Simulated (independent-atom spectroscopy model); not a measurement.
# Simulated characterisation of CaSi₂

Density 2.395 g/cm³ (from a cell in the Crystallography Open Database); formula mass 96.3 g/mol; mass fractions Ca 41.6 %, Si 58.4 %.

**X-ray optical constants.** With n = 1 − δ + iβ, δ and β are computed by summing Henke factors over the formula unit; they are rough near edges. The attenuation length counts photoabsorption alone, and no critical angle is given where β exceeds 0.3 δ.

| hν (eV) | δ | β | attenuation length (μm) | critical angle (°) |
| --- | --- | --- | --- | --- |
| 71.7 | 2.807e-02 | 4.081e-03 | 0.337 | 13.6 |
| 866 | 6.289e-04 | 1.165e-04 | 0.978 | 2.03 |
| 929.7 | 5.457e-04 | 9.046e-05 | 1.17 | 1.89 |
| 1240 | 3.016e-04 | 3.196e-05 | 2.49 | 1.41 |
| 2293.2 | 8.998e-05 | 1.420e-05 | 3.03 | 0.769 |
| 6403.8 | 1.231e-05 | 7.451e-07 | 20.7 | 0.284 |
| 8047.8 | 7.798e-06 | 3.130e-07 | 39.2 | 0.226 |
| 9251.7 | 5.892e-06 | 1.835e-07 | 58.1 | 0.197 |
| 11900 | 3.549e-06 | 6.941e-08 | 119 | 0.153 |
| 17479.3 | 1.636e-06 | 1.541e-08 | 366 | 0.104 |

The total electron density is 0.719 per Å³.

**Photoelectron survey.** Simulated without chemical shifts from Dirac-Slater cross sections, dipole angular factors and TPP-2M paths; analyser transmission is flat. The TPP-2M gap parameter is set to 0, which shortens the paths if the solid is an insulator. Listed are full shells bound by more than 14 eV, with kinetic energy above 150 eV and area above 1 % of the strongest (a doublet is listed only if both partners pass the cuts on binding and kinetic energy, and then whole if its stronger partner passes 1 %); Auger lines and the 2s levels of N, O and F are left out, and shallow levels are bands in real solids.

Conditions: photon energy 1486.7 eV, 60° between source and analyser.

| binding energy (eV) | assignment | relative intensity |
| --- | --- | --- |
| 25.4 | Ca 3p | 18.5 |
| 44.3 | Ca 3s | 13.3 |
| 99.2 | Si 2p3/2 | 37.4 |
| 99.8 | Si 2p1/2 | 19.1 |
| 149.7 | Si 2s | 68.4 |
| 346.2 | Ca 2p3/2 | 100.0 |
| 349.7 | Ca 2p1/2 | 51.3 |
| 438.4 | Ca 2s | 77.4 |

**Core-loss edges.** Calculated core-loss signals from Born partial cross sections, each subshell integrated from its own tabulated edge; fine structure, white lines and giant resonances are missing. Listed are K, p, d and f edges from 35 to 3200 eV; where a pair is split by more than 0.35 of the window only the lower edge is given, and overlap of windows is ignored.

Conditions: 300 keV beam, collection semi-angle 20 mrad, window 100 eV.

```csv
edge (eV),assignment,relative intensity,cross section (b)
99,"Si L2,3",100.0,80900
346,"Ca L2,3",7.7,12400
1839,Si K,0.12,97.6
```

**Photon attenuation.** Computed as the mass-weighted sum of elemental attenuation coefficients from the Elam tables.

| hν (keV) | μ/ρ (cm²/g) | half-value layer (mm) | photo (%) | coherent (%) | incoherent (%) |
| --- | --- | --- | --- | --- | --- |
| 8.048 | 107.8 | 0.0268 | 99.1 | 0.9 | 0.1 |
| 10 | 58.66 | 0.0493 | 98.6 | 1.3 | 0.2 |
| 40 | 1.171 | 2.47 | 78.5 | 8.6 | 12.9 |
| 46.5 | 0.8061 | 3.59 | 71.5 | 9.7 | 18.8 |
| 80 | 0.2822 | 10.3 | 37.1 | 10.7 | 52.1 |
| 92.8 | 0.2327 | 12.4 | 28.2 | 9.9 | 61.9 |
| 150 | 0.1542 | 18.8 | 9.3 | 6.1 | 84.6 |
| 300 | 0.1096 | 26.4 | 1.6 | 2.2 | 96.2 |
| 484 | 0.08917 | 32.5 | 0.5 | 1.1 | 98.4 |
| 661.7 | 0.07752 | 37.3 | 0.3 | 0.7 | 99.1 |
